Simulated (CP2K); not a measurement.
NiO:

```
Ni O
1.0
     2.94991    0.00000    0.00000
     1.47496    2.55470    0.00000
     1.47496    0.85157    2.40859
Ni O
1 1
Direct
  0.00000 0.00000 0.00000
  0.50000 0.50000 0.50000
```

- Program: CP2K 2026.2
- Task: single point
- Functional: PBE
- Potentials or basis: GTH_POTENTIALS Ni GTH-PBE-q18; POTENTIAL_UZH O GTH-PBE-q6; TZVP-MOLOPT-SR-GTH, TZVP-MOLOPT-PBE-GTH basis
- Density cutoff: 8163 eV
- k mesh: 11 × 11 × 11
- Occupations: fermi-dirac, width 0.05 eV
- Spin: collinear spin, ferromagnetic start
- Starting moments: [1.0, 0.0] μB

On this cell: pressure 9.0 GPa; largest force zero by symmetry; net moment 1.92 μB per cell; site moments Ni +1.62; O +0.30 μB.

The same run follows on a disturbed copy (atoms moved at random, drawn with an rms of 0.05 Å):

```xyz
2
Lattice="2.9499 0.0000 0.0000 1.4750 2.5547 0.0000 1.4750 0.8516 2.4086" Properties=species:S:1:pos:R:3 pbc="T T T"
Ni    0.0030   -0.0261    0.0470
O     2.9430    1.6823    1.1948
```

Question: What changes?

Answer: The energy moves by +1.6 meV/atom; pressure 9.4 GPa; largest force 0.111 eV/Å; net moment 1.94 μB per cell; site moments Ni +1.63; O +0.31 μB.

Forces on the atoms (eV/Å):
```
Ni  -0.034 -0.017 -0.096
O    0.022 -0.019  0.107
```

Stress tensor (GPa, compression positive):
```
 9.52 -0.08  0.22
-0.08  9.35 -0.09
 0.22 -0.09  9.44
```

The forces don't sum to zero, so they hold noise of the program's grid.

Caveats: the basis of atomic orbitals isn't converged, which shifts pressures, moduli and gaps; a cell with one magnetic atom can't hold antiferromagnetic order, which such compounds often take.

Run times: of two timed runs behind this (PBE single point; inputs of 2 atoms), the shorter took 12 min of wall time and the longer 15 min, on one thread of AMD EPYC 7R43 (Zen 3). Launch command: `OMP_NUM_THREADS=1 cp2k.psmp -i nio_scf.inp -o nio_scf.out`. The hosts were shared with other jobs.
